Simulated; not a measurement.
input.yaml

```yaml
crystal:
  lattice:
    - [4.3028681815, 0.0, 0.0]
    - [-2.1514340907, 3.7263931543, 0.0]
    - [0.0, 0.0, 7.781180244]
  atoms:
    - { symbol: Ge, position: [0.0, 0.0, 0.0] }
    - { symbol: I, position: [0.3333333333, 0.6666666667, 0.2239539209] }
    - { symbol: I, position: [0.6666666667, 0.3333333333, 0.7760460791] }
basis:
  ecutwfc: 500
kpoints:
  mp_grid: { grid: [9, 9, 4] }
  band_path:
    path:
      - [[0.0, 0.0, 0.0], [0.5, 0.0, 0.0], [0.33333333, 0.33333333, 0.0], [0.0, 0.0, 0.0], [0.0, 0.0, 0.5], [0.5, 0.0, 0.5], [0.33333333, 0.33333333, 0.5], [0.0, 0.0, 0.5]]
      - [[0.5, 0.0, 0.5], [0.5, 0.0, 0.0]]
      - [[0.33333333, 0.33333333, 0.5], [0.33333333, 0.33333333, 0.0]]
    npoints: 14
hamiltonian:
  xc: r2scan
scf:
  occupations: { method: gaussian, width: 0.02 }
  n_extra_bands: 7
output:
  forces: true
  stress: true
  eigenvalues: true
  populations: true
  dos: { projected: true, de: 0.02, nscf_kmesh: { grid: [14, 14, 6] } }
  bader: true
  write_density: true
  write_potential: true
  elf: true
  volumetric_format: npy
```

Run as
```bash
dft run input.yaml --threads 1 --pin off --max-ram 2560MiB --backend cpu --events-out ev --progress --plain --runs-dir out
```

Method: DFT r2SCAN, scalar-relativistic, plane waves, PAW.

From the run's log, abridged:

```
scf.n_extra_bands = 7 over 24 filled bands (N_el = 48.0): the run solves 31 bands
Pseudopotentials: kind: paw
Pseudopotential: Ge, paw, valence charge 14, recommended cutoff 500 eV (meta_gga)
Pseudopotential: I, paw, valence charge 17, recommended cutoff 500 eV (meta_gga)
Functional definition: r2SCAN
Crystal: 3 atoms, lattice volume = 124.765 Å³
Basis set: ecut = 500 eV, 3179 PW (Γ), exchange–correlation on 128×128×240 points (64 copies of the dense FFT grid, shifted against one another)
Bands: 31, of which v1, the nominal top of the filled ones, is band 24 counted from 1 (23 counted from 0)
Symmetry: 12 space group operations
Space group: P-3m1 (ITA 164), of the structure as read, at distance tolerance 5.0e-5 Å
k-points: 43 of 324
Initial density: superposition of atomic densities (neutral atoms: chi_scale 0, normalization atom), corrected by the library's trained network
Initial wavefunctions: pseudopotential atomic-orbital guess
Functional: x = r2scan, c = r2scan; τ floored in thin density (d = 2e-4 eV/Å³)
SCF iter   1: F=—  HF=-19359.856428 eV  |F-HF|=—  |Δ(HF+E_count)|=         —  Δρ=3.09e-3  dr2=9.04e-3  dr2_τ=1.80e-3  ethr=1.77e-3  ⟨swp⟩=8.8  Hψ=6838  notcnv=0  defer=1
SCF iter   2: F=—  HF=-19359.862297 eV  |F-HF|=—  |Δ(HF+E_count)|=   5.87e-3  Δρ=1.22e-3  dr2=2.09e-3  dr2_τ=3.12e-5  ethr=1.88e-5  ⟨swp⟩=2.8  Hψ=2571  notcnv=0  defer=104
SCF iter   3: F=—  HF=-19359.862383 eV  |F-HF|=—  |Δ(HF+E_count)|=   8.65e-5  Δρ=5.96e-4  dr2=3.91e-4  dr2_τ=9.34e-6  ethr=4.36e-6  ⟨swp⟩=3.0  Hψ=2528  notcnv=0  defer=104
SCF iter   4: F=—  HF=-19359.862592 eV  |F-HF|=—  |Δ(HF+E_count)|=   2.08e-4  Δρ=1.50e-4  dr2=2.33e-5  dr2_τ=7.56e-7  ethr=8.14e-7  ⟨swp⟩=2.3  Hψ=2251  notcnv=0  defer=104
SCF iter   5: F=—  HF=-19359.862618 eV  |F-HF|=—  |Δ(HF+E_count)|=   2.67e-5  Δρ=4.33e-5  dr2=3.64e-6  dr2_τ=9.65e-8  ethr=4.86e-8  ⟨swp⟩=3.0  Hψ=2537  notcnv=0  defer=104
SCF iter   6: F=—  HF=-19359.862619 eV  |F-HF|=—  |Δ(HF+E_count)|=   6.75e-7  Δρ=1.35e-5  dr2=4.75e-7  dr2_τ=5.94e-9  ethr=7.58e-9  ⟨swp⟩=2.0  Hψ=2261  notcnv=0  defer=104
SCF iter   7: F=-19359.862619 eV  HF=-19359.862619 eV  |F-HF|=4.99e-8  |Δ(HF+E_count)|=   4.34e-7  Δρ=4.60e-6  dr2=4.11e-8  dr2_τ=8.54e-10  ethr=2.08e-10  ⟨swp⟩=16.0  Hψ=9457  notcnv=0
SCF 1 converged in 7 iterations: F = -19359.862619 eV  dr2 = 4.11e-8
SCF converged after 7 iterations
Free energy (F): -19359.862619 eV
Harris-Foulkes:  -19359.862619 eV  (|F-HF|=4.99e-8)
Internal energy: -19359.862619 eV  (E = F + TS)
E sigma→0 (E₀):  -19359.862619 eV
Fermi energy:    4.823107 eV
--- Per-component energies (eV) ---
  E_band       = -1059.942767
  E_kinetic    = 483.295928
  E_local      = -7769.926236  (includes V_loc(G=0)·N_el)
  E_nonlocal   = 231.139204
  E_hartree    = 3742.393251
  E_xc         = -308.879705
  E_vxc        = -344.800566  (∫ρ·V_xc dr)
  E_paw        = -11703.049342  (= ΣΔE_a)
  E_vpaw       = -1164.924015  (= ΣTr[D̂ρ^β])
  E_aug_tail   = -0.000050  (compensation charges beyond the density's cutoff)
  E_vtau       = 20.488630  (kinetic-family band-sum trace: ∫τ·v_τ [+ j·A + Jᵃ·Aᵃ] dr)
  E_ewald      = -4033.896010
  E_core_change = -0.939660  (= ΣΔE_core)
  E_smearing   =  0.000000  (= −TS)
--- Forces (eV/Å), atoms counted from 1 ---
  atom   1  Ge     0.00000000     0.00000000     0.00000000
  atom   2  I      0.00000000     0.00000000    -0.04344149
  atom   3  I      0.00000000     0.00000000     0.04344149
--- Stress (GPa, compression-positive) ---
       -0.559521       0.000000       0.000000
        0.000000      -0.559521       0.000000
        0.000000       0.000000      -0.547890
  P = ⅓ Tr σ = -0.5556 GPa (-5.556 kbar)
--- Band table (eV; the first three rows and the last of 43) ---
  k-point 0: bands = ["-41.4438", "-41.4438", "-41.4438", "-41.4438", "-41.4418", "-41.4418", "-41.4415", "-41.4415", "-41.4407", "-41.4406", "-21.2027", "-21.2027", "-21.1996", "-21.1974", "-21.1974", "-9.3285", "-8.5455", "-3.0845", "2.3924", "2.4803", "2.4803", "2.7154", "2.7154", "2.8524", "6.1001", "6.5589", "6.5589", "10.0470", "11.4416", "11.8547", "11.8547"]
  k-point 1: bands = ["-41.4439", "-41.4439", "-41.4438", "-41.4438", "-41.4418", "-41.4418", "-41.4415", "-41.4415", "-41.4407", "-41.4406", "-21.2027", "-21.2027", "-21.1996", "-21.1974", "-21.1974", "-9.3139", "-8.5684", "-3.0404", "2.0463", "2.4712", "2.4712", "2.7284", "2.7284", "3.1704", "6.0406", "6.5403", "6.5403", "10.4031", "11.2819", "11.7818", "11.7818"]
  k-point 2: bands = ["-41.4439", "-41.4439", "-41.4438", "-41.4438", "-41.4418", "-41.4418", "-41.4415", "-41.4415", "-41.4407", "-41.4406", "-21.2027", "-21.2027", "-21.1996", "-21.1974", "-21.1974", "-9.2985", "-8.5921", "-2.9952", "1.8292", "2.4630", "2.4630", "2.7407", "2.7407", "3.3596", "5.9827", "6.5219", "6.5219", "10.9149", "11.1391", "11.7168", "11.7168"]
  k-point 42: bands = ["-41.4437", "-41.4436", "-41.4435", "-41.4435", "-41.4418", "-41.4417", "-41.4417", "-41.4415", "-41.4403", "-41.4403", "-21.2040", "-21.2040", "-21.1983", "-21.1966", "-21.1966", "-8.3160", "-8.3160", "-4.0361", "0.2899", "0.2899", "0.5925", "2.3712", "2.3712", "3.4783", "7.3162", "7.3162", "7.8013", "11.3939", "11.8486", "11.8486", "11.9695"]
--- Löwdin populations: 3 sites ---
  site symbol q [e]
     0     Ge     13.8088
     1      I     17.0519
     2      I     17.0519
  spilling = 0.001822 (of n_electrons = 48.000000)
--- Bader charges: 3 sites ---
  site symbol charge [e]  shift [e]
     0     Ge      0.7673     0.0000
     1      I     -0.3837     0.0000
     2      I     -0.3837     0.0000
  estimated error of the sums over rays = 1.1e-4 e
```

The run converged.

It took 91 s on 1 thread of Arm Neoverse V2, with other jobs on the host, peak memory 0.77 GiB.

Spin-orbit coupling is left out, which matters for the bands of heavy elements. The cell holds layers, and r2SCAN describes their binding at middle range but leaves out its long-range dispersion part.